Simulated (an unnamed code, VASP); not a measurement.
# TaSeS (TaSSe, 1T): VASP beside the unnamed code

One calculation is typed for both programs; each brings its own data sets. How far apart do they land? The cell is invented: As first built, before any earlier steps moved the atoms or strained the cell (in the runner's words): 3x3x1 conventional cells of the TaS2 type (27 atoms: 9 S, 9 Se, 9 Ta); S/Se share their sites, the best of 600 random draws by like-pair counts in two shells; start lattice by linear mixing of the end members' cells; atoms moved at random by 0.02 A. It may not be a known or stable phase. Of the first pair: The structure shown is the start of the unnamed-code relaxation below; VASP solves that cell, so the two are compared at the walk's first step.

Method: plane waves, with VASP 6.6.1 beside it; PBE, in the unnamed code.

## 1. The starting structure

The cell holds 27 atoms: 9 S, 9 Se and 9 Ta. Its edges and angles: a = 10.290 Å, b = 10.290 Å, c = 6.230 Å, α = 90.0°, β = 90.0°, γ = 120.0°. It derives from TaS2 (TaS2 type, space group 164), repeated 3×3×1. As first built, before any earlier steps moved the atoms or strained the cell (in the runner's words): 3x3x1 conventional cells of the TaS2 type (27 atoms: 9 S, 9 Se, 9 Ta); S/Se share their sites, the best of 600 random draws by like-pair counts in two shells; start lattice by linear mixing of the end members' cells; atoms moved at random by 0.02 A.

## 2. The unnamed code: relaxation, PBE

The unnamed code runs on its default PAW (the set named soft_2) files.

The two programs are compared at the cell with which this relaxation starts, whose forces are those of its first step.

input.yaml

```yaml
crystal:
  lattice:
    - [10.28977, 0.0, 0.0]
    - [-5.14489, 8.9112, 0.0]
    - [0.0, 0.0, 6.2298]
  atoms:
    - { symbol: S, position: [0.11152, 0.22238, 0.24896] }
    - { symbol: S, position: [0.11144, 0.55171, 0.24657] }
    - { symbol: S, position: [0.21891, 0.44301, 0.7484] }
    - { symbol: S, position: [0.11304, 0.89119, 0.24749] }
    - { symbol: S, position: [0.55808, 0.11586, 0.75264] }
    - { symbol: S, position: [0.44235, 0.89066, 0.25045] }
    - { symbol: S, position: [0.55622, 0.77869, 0.75285] }
    - { symbol: S, position: [0.89075, 0.11347, 0.75133] }
    - { symbol: S, position: [0.78032, 0.89028, 0.24742] }
    - { symbol: Se, position: [0.22162, 0.11545, 0.74743] }
    - { symbol: Se, position: [0.22144, 0.78021, 0.75373] }
    - { symbol: Se, position: [0.44569, 0.22522, 0.24847] }
    - { symbol: Se, position: [0.44234, 0.55262, 0.2567] }
    - { symbol: Se, position: [0.55676, 0.44619, 0.74508] }
    - { symbol: Se, position: [0.77691, 0.21835, 0.24807] }
    - { symbol: Se, position: [0.78091, 0.55894, 0.25538] }
    - { symbol: Se, position: [0.88761, 0.44171, 0.75148] }
    - { symbol: Se, position: [0.8891, 0.7796, 0.75183] }
    - { symbol: Ta, position: [0.00439, 0.00164, 0.99986] }
    - { symbol: Ta, position: [0.00086, 0.33288, 0.99882] }
    - { symbol: Ta, position: [0.99889, 0.66634, 0.99831] }
    - { symbol: Ta, position: [0.33201, 0.99686, 0.99876] }
    - { symbol: Ta, position: [0.33384, 0.33177, 0.99696] }
    - { symbol: Ta, position: [0.33644, 0.66566, 0.00583] }
    - { symbol: Ta, position: [0.66729, 0.00127, 0.00304] }
    - { symbol: Ta, position: [0.66475, 0.33172, 0.00048] }
    - { symbol: Ta, position: [0.6676, 0.66851, 0.99869] }
kpoints:
  mp_grid: { grid: [3, 3, 4] }
hamiltonian:
  xc: pbe
scf:
  occupations: { method: methfessel_paxton, width: 0.15 }
output:
  forces: true
  stress: true
relax:
  f_tol: 0.02
  max_steps: 45
  cell: { stress_tol: 0.1 }
```

Command:

```
> dft run input.yaml --threads 8 --pin off --max-ram 15360MiB --backend cpu --events-out ev --progress --plain --runs-dir out
```

Numbers of over 12 decimals in the logs are rounded to 6 here.

The program printed:

```text
The last accepted step is kept in <dir> (removed where the run ends without a failure and the disk answers)
Engine: dft, aarch64-unknown-linux-gnu
Pseudopotentials: kind: paw
Pseudopotential: S, paw, valence charge 6, recommended cutoff 420 eV (normal), S.paw
Pseudopotential: Se, paw, valence charge 16, recommended cutoff 420 eV (normal), Se.paw
Pseudopotential: Ta, paw, valence charge 13, recommended cutoff 420 eV (normal), Ta.paw
Functional definition: PBE
  parameter kappa = 0.804
  parameter beta = 0.066725
  exchange = pbe_x(kappa = kappa, mu = beta*pi^2/3)
  correlation = pbe_c(beta = beta)
Crystal: 27 atoms, lattice volume = 571.237 Å³
Basis set: ecut = 420 eV, 11149 PW (Γ), exchange–correlation on 144×144×90 points (8 copies of the dense FFT grid, shifted against one another)
Bands: 189, of which v1, the nominal top of the filled ones, is band 158 counted from 1 (157 counted from 0)
Symmetry: 1 space group operations
Space group: P1 (ITA 1), of the structure as read, at distance tolerance 8.3e-5 Å
k-points: 19 of 36 (time reversal used)
Non-local potential: S, projectors of the file, l = 0: 2, l = 1: 2, l = 2: 2
Non-local potential: Se, projectors of the file, l = 0: 2, l = 1: 2, l = 2: 3, l = 3: 1
Non-local potential: Ta, projectors of the file, l = 0: 3, l = 1: 2, l = 2: 2, l = 3: 1
PAW form: soft (Blöchl's): semilocal exchange-correlation on the pseudo side does not see the compensation charge
PAW one-centre angular grid: S, 110 points (default); XC on 64 Gauss nodes
PAW one-centre angular grid: Se, 590 points (default); XC on 64 Gauss nodes
PAW one-centre angular grid: Ta, 590 points (default); XC on 64 Gauss nodes
Initial density: superposition of atomic densities (neutral atoms: chi_scale 0, normalization atom), corrected by the library's trained network
Initial wavefunctions: pseudopotential atomic-orbital guess
Functional: x = pbe(κ = 0.804, μ = 0.219515), c = pbe(β = 0.066725)
SCF iter   1: F=—  HF=-146753.828552 eV  |F-HF|=—  |Δ(HF+E_count)|=         —  Δρ=2.29e-3  dr2=4.44e-2  ethr=1.77e-3  ⟨swp⟩=5.2  Hψ=14252  notcnv=0
preconditioner: auto → LDOS  [metal: Δε(μ)=0.010 eV  Ē_g=8.037 eV  σ=0.150 eV  W_gap=0.06  n_scr=154 (ndim 8)  ℏωp=19.2 eV  f_vac=0.038  D(μ)=18.24/eV (n_scr^D=136)  β→1.0]
SCF iter   2: F=—  HF=-146753.830891 eV  |F-HF|=—  |Δ(HF+E_count)|=   2.34e-3  S|Δr|=    0.00e0  Δρ=8.11e-4  dr2=6.44e-3  ethr=1.41e-5  ⟨swp⟩=2.1  Hψ=7134  notcnv=0
SCF iter   3: F=—  HF=-146753.829903 eV  |F-HF|=—  |Δ(HF+E_count)|=   9.88e-4  S|Δr|=    0.00e0  Δρ=2.49e-4  dr2=8.19e-4  ethr=2.04e-6  ⟨swp⟩=2.0  Hψ=4566  notcnv=0
SCF iter   4: F=—  HF=-146753.829818 eV  |F-HF|=—  |Δ(HF+E_count)|=   8.46e-5  S|Δr|=    0.00e0  Δρ=7.84e-5  dr2=6.68e-5  ethr=2.60e-7  ⟨swp⟩=2.0  Hψ=4646  notcnv=0
SCF iter   5: F=—  HF=-146753.829478 eV  |F-HF|=—  |Δ(HF+E_count)|=   3.40e-4  S|Δr|=    0.00e0  Δρ=2.34e-5  dr2=6.91e-6  ethr=2.12e-8  ⟨swp⟩=2.0  Hψ=4778  notcnv=0
SCF iter   6: F=—  HF=-146753.829478 eV  |F-HF|=—  |Δ(HF+E_count)|=  6.98e-10  S|Δr|=    0.00e0  Δρ=7.59e-6  dr2=7.29e-7  ethr=2.19e-9  ⟨swp⟩=2.0  Hψ=4821  notcnv=0
SCF iter   7: F=-146753.829478 eV  HF=-146753.829478 eV  |F-HF|=2.84e-8  |Δ(HF+E_count)|=   8.11e-8  S|Δr|=    0.00e0  Δρ=2.30e-6  dr2=5.32e-8  ethr=3.17e-11  ⟨swp⟩=4.0  Hψ=11539  notcnv=0
SCF 1 converged in 7 iterations: F = -146753.829478 eV  dr2 = 5.32e-8
  greatest PAW one-centre occupation: 1.000 electrons in one spin orbital (limit 2), on the Se atom at site 9 (counted from 0), in its partial waves of l = 2
relax step   1: F+E_penalty+E_count = -146753.82947771 eV  Δ(F+E_penalty+E_count) = +0.000e0 eV  max|allowed force component| = 2.062e0 eV/Å  Δτ_max = 0.0000 Å  P = +4.289 GPa  Ω = 571.237 Å³  (7 SCF iters, dr2 threshold 1.00e-7 eV, accepted)
[...]
relax step  11: F+E_penalty+E_count = -146755.60322211 eV  Δ(F+E_penalty+E_count) = -1.046e-3 eV  max|allowed force component| = 1.264e-2 eV/Å  Δτ_max = 0.0160 Å  P = -0.014 GPa  Ω = 629.175 Å³  energy of the carried Pulay correction = -8.859e-3 eV  (7 SCF iters, dr2 threshold 8.04e-8 eV, accepted)
[...]
relax step  12: F+E_penalty+E_count = -146755.61863193 eV  Δ(F+E_penalty+E_count) = -1.541e-2 eV  max|allowed force component| = 1.267e-2 eV/Å  Δτ_max = 0.0000 Å  P = +0.006 GPa  Ω = 629.175 Å³  stress off target by 9.45e-2 GPa  SCF on the basis re-selected at this cell (its energy is not comparable with the rows above)  (8 SCF iters)
basis re-selected at this cell: Δ(F+E_penalty+E_count) = -1.541e-2 eV, ΔP = +0.020 GPa vs the last step (what re-selecting the basis moved, of the pressure what is left beyond the Pulay correction that the steps carried, after the strain that the cell walked since its last selection, with what the two solves' SCF thresholds leave and, on support functions, any second-order correction that the steps lacked; it is no measure of the basis error at this ecutwfc). The dense FFT grid was sized anew with the basis: this SCF ran on 72×72×48 points, the steps before it on 72×72×45, so part of this shift can come from that change (see relax.cell in the input reference). [rest of the remark cut]
SCF converged after 8 iterations
Stability not checked: this state was not tested for a lower state beside it, because cold or Methfessel-Paxton smearing, or corrected tetrahedra, fill the levels in a way that the test cannot read (fill_not_monotonic; see scf.lower_state_search)
Free energy (F): -146755.618632 eV
Harris-Foulkes:  -146755.618632 eV  (|F-HF|=2.91e-11)
Internal energy: -146755.611932 eV  (E = F + TS)
E sigma→0 (E₀):  -146755.616957 eV
Entropy (-TS):   -0.006700 eV (-0.248 meV/atom)
Fermi energy:    9.170801 eV
Step filling:    the computed levels leave a gap of 0.0070 eV = 0.0 smearing widths at the electron count; against every level under it full and every level over it empty, smearing changes F+E_penalty+E_count by -5.918 meV and its σ→0 estimate by -4.243 meV
--- Per-component energies (eV) ---
  E_band       = -5387.442306
  E_kinetic    = 5313.571730
  E_local      = -39121.926578  (includes V_loc(G=0)·N_el)
  E_nonlocal   = -4979.899405
  E_hartree    = 17998.021196
  E_xc         = -3778.261032
  E_vxc        = -3506.950298  (∫ρ·V_xc dr)
  E_paw        = -98171.541606  (= ΣΔE_a)
  E_vpaw       = 911.721540  (= ΣTr[D̂ρ^β])
  E_aug_tail   = -0.003981  (compensation charges beyond the density's cutoff)
  E_ewald      = -24015.572256
  E_smearing   = -0.006700  (= −TS)
  E_closure    = -0.000000  (closes the sum)
  Σ components = -146755.618632   (vs F -146755.618632, Δ=0.00e0)
--- Forces (eV/Å), atoms counted from 1 ---
  atom   1  S     -0.00523834    -0.00140333     0.00572766
  atom   2  S      0.00015765    -0.00490494     0.00687511
  atom   3  S     -0.00586213     0.00215943    -0.00418636
  atom   4  S      0.00288113    -0.00320467     0.00476826
  atom   5  S      0.00106314     0.00445841    -0.00111389
  atom   6  S     -0.00631377     0.00196976     0.00836366
  atom   7  S      0.00371704    -0.00260312    -0.01071444
  atom   8  S      0.00099624    -0.00081550    -0.00406424
  atom   9  S     -0.00046076    -0.00922763     0.00104784
  atom  10  Se     0.00191897    -0.00779028    -0.00586283
  atom  11  Se    -0.00516800     0.00120789    -0.00559919
  atom  12  Se     0.00158111    -0.00314970     0.00524196
  atom  13  Se     0.00472033     0.00460543     0.00421005
  atom  14  Se     0.00938832    -0.00250177    -0.00273849
  atom  15  Se    -0.00052276     0.00346371     0.00351363
  atom  16  Se    -0.00387868     0.00350699    -0.00065758
  atom  17  Se    -0.00415831     0.00094233    -0.00355933
  atom  18  Se     0.00375301     0.00260069    -0.00564344
  atom  19  Ta    -0.00781296     0.00682130    -0.00098809
  atom  20  Ta    -0.00268047    -0.01179821     0.00016686
  atom  21  Ta     0.00666009    -0.00329674     0.00482353
  atom  22  Ta     0.00695353     0.00919803     0.00026272
  atom  23  Ta    -0.00718494     0.00166423    -0.00742214
  atom  24  Ta     0.00368726     0.01143117     0.00572245
  atom  25  Ta     0.00200107    -0.00243379    -0.00129535
  atom  26  Ta     0.00910106    -0.01266626    -0.00419870
  atom  27  Ta    -0.00929822     0.01176775     0.00732468
  max |Σ_I F_I| component: 4.35e-6 eV/Å
--- Stress (GPa, compression-positive) ---
       -0.058016       0.004903       0.009593
        0.004903      -0.017714      -0.004482
        0.009593      -0.004482       0.093710
  P = ⅓ Tr σ = 0.0060 GPa (0.060 kbar)
--- Relaxed structure (11 steps of the walk, 10 accepted, 1 SCFs on fresh bases) ---
  F+E_penalty+E_count = -146755.61863193 eV   max|allowed force component| = 1.267e-2 eV/Å   (the final SCF, on the basis selected at the relaxed cell)
  cell:  # Å, volume = 629.1751 Å³
    - [10.367292, -0.028667, -0.020928]
    - [-5.208478, 8.993903, 0.025746]
    - [-0.012670, 0.010684, 6.758601]
  atoms:
    - { symbol: S, position: [0.108354, 0.218484, 0.224950] }
    - { symbol: S, position: [0.115487, 0.552375, 0.208660] }
    - { symbol: S, position: [0.218300, 0.449975, 0.791234] }
    - { symbol: S, position: [0.114466, 0.895419, 0.200835] }
    - { symbol: S, position: [0.558523, 0.108697, 0.766603] }
    - { symbol: S, position: [0.447682, 0.888913, 0.239924] }
    - { symbol: S, position: [0.556397, 0.784116, 0.764807] }
    - { symbol: S, position: [0.883034, 0.110739, 0.764490] }
    - { symbol: S, position: [0.778946, 0.892302, 0.238453] }
    - { symbol: Se, position: [0.221012, 0.108546, 0.764156] }
    - { symbol: Se, position: [0.226589, 0.779481, 0.745627] }
    - { symbol: Se, position: [0.441727, 0.219441, 0.242015] }
    - { symbol: Se, position: [0.443682, 0.556292, 0.248295] }
    - { symbol: Se, position: [0.559180, 0.446678, 0.777628] }
    - { symbol: Se, position: [0.780127, 0.217611, 0.269579] }
    - { symbol: Se, position: [0.777807, 0.556009, 0.227768] }
    - { symbol: Se, position: [0.888639, 0.442861, 0.757026] }
    - { symbol: Se, position: [0.887463, 0.778957, 0.757924] }
    - { symbol: Ta, position: [-0.019461, 0.00423128, 0.997973] }
    - { symbol: Ta, position: [-0.016358, 0.313398, 1.002214] }
    - { symbol: Ta, position: [1.011588, 0.669783, 1.009403] }
    - { symbol: Ta, position: [0.353412, 0.995760, 1.001203] }
    - { symbol: Ta, position: [0.321628, 0.333182, 0.991448] }
    - { symbol: Ta, position: [0.351996, 0.687928, 0.00171228] }
    - { symbol: Ta, position: [0.666976, 9.454459002011192e-5, 0.00423267] }
    - { symbol: Ta, position: [0.668839, 0.309511, 0.00532839] }
    - { symbol: Ta, position: [0.665044, 0.691406, 1.001542] }
```

Wall time 9.6 min (8 threads of Arm Neoverse V1, shared host); peak memory 4.8 GiB.

(Part 1 of 3 ends here.)

[Lines on the potential files, build, host, timing and source positions are cut from VASP's logs without a mark.]

[Logs are printed without paths, hosts, clocks, repeated set-up lines and the standing remarks that a program may print on its own settings, such as how far it seeks lower states.]

[Hosts, paths, dates, database ids (printed as entryN), source tags and the programs' standing remarks are cut or masked in the printed files.]

[VASP runs that did not converge can be left out without a line of their own.]
